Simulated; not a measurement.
Relaxed bulk Li3Pb:

```cif
data_structure
_symmetry_space_group_name_H-M 'I4/mmm'
_symmetry_Int_Tables_number 139
_cell_length_a 4.6643
_cell_length_b 4.6643
_cell_length_c 6.6621
_cell_angle_alpha 90.000
_cell_angle_beta 90.000
_cell_angle_gamma 90.000
_cell_volume 144.94
loop_
_atom_site_label
_atom_site_type_symbol
_atom_site_symmetry_multiplicity
_atom_site_Wyckoff_symbol
_atom_site_fract_x
_atom_site_fract_y
_atom_site_fract_z
_atom_site_occupancy
Li1 Li 4 d 0.00000 0.50000 0.25000 1
Li2 Li 2 b 0.50000 0.50000 0.00000 1
Pb1 Pb 2 a 0.00000 0.00000 0.00000 1
```

Miller indices refer to the conventional cell of I4/mmm (No. 139), a = 4.664 Å, b = 4.664 Å, c = 6.662 Å, α = 90.00°, β = 90.00°, γ = 90.00°.

The (001) slab of 7 planes, 10.0 Å thick with 15 Å of vacuum as cut; outer planes LiPb (top) and LiPb (bottom).

Theory: DFT PBEsol, scalar-relativistic, plane waves, PAW. Cutoff 420 eV; k points 8×8×1 on the computed 14-atom cell (Γ-centred); Gaussian smearing, width 0.10 eV; no spin polarisation. A dipole correction removes the field between periodic images along c.

The slab isn't stoichiometric (Li5Pb2), so its surface energy depends on the chemical potentials; it is given with the excess atoms taken from the element's standard state, a limit at which the compound may itself be unstable, so the figure can be too low.

With the atoms at the bulk's places:

```json
{"Surface energy with the excess atoms taken from the elements": "0.83 J/m²", "Work function": "4.16 eV"}
```

Q: What changes when all atoms relax within this surface cell and its symmetry?

A: The energy falls by 0.023 J/m² a face, and the largest move is 0.21 Å.

| Property | Result |
| --- | --- |
| Surface energy with the excess atoms taken from the elements | 0.81 J/m² |
| Work function | 3.99 eV |

| plane (bottom to top) | atoms | spacing to next, bulk (Å) | relaxed (Å) | change (%) | rumpling (Å) |
| --- | --- | --- | --- | --- | --- |
| 1 | LiPb | 1.666 | 1.798 | +8.0 | 0.264 |
| 2 | Li2 | 1.666 | 1.607 | -3.5 | 0.000 |
| 3 | LiPb | 1.666 | 1.672 | +0.4 | 0.011 |
| 4 | Li2 | 1.666 | 1.672 | +0.4 | 0.000 |
| 5 | LiPb | 1.666 | 1.607 | -3.5 | 0.011 |
| 6 | Li2 | 1.666 | 1.798 | +8.0 | 0.000 |
| 7 | LiPb |  |  |  | 0.264 |

Spin-orbit coupling is left out, which matters for the bands of heavy elements.

Time and hardware: 6 of the runs behind this needed 1.5 s to 4 min of wall time each (median 21 s), on 1 to 4 threads (processor not recorded). Of these: PBEsol single point (2 runs, 4 to 14 atoms), 10 to 38 s each on one thread; PBEsol cell relaxation (4 atoms), 31 s on one thread; PBEsol relaxation (14 atoms), 4 min on one thread. Launch command of the longest: `dft run input.yaml --threads 1 --pin off --max-ram 3072MiB --backend cpu --events-out ev --progress --plain --runs-dir out`. Each time covers all that its run computed. The program was a development build.
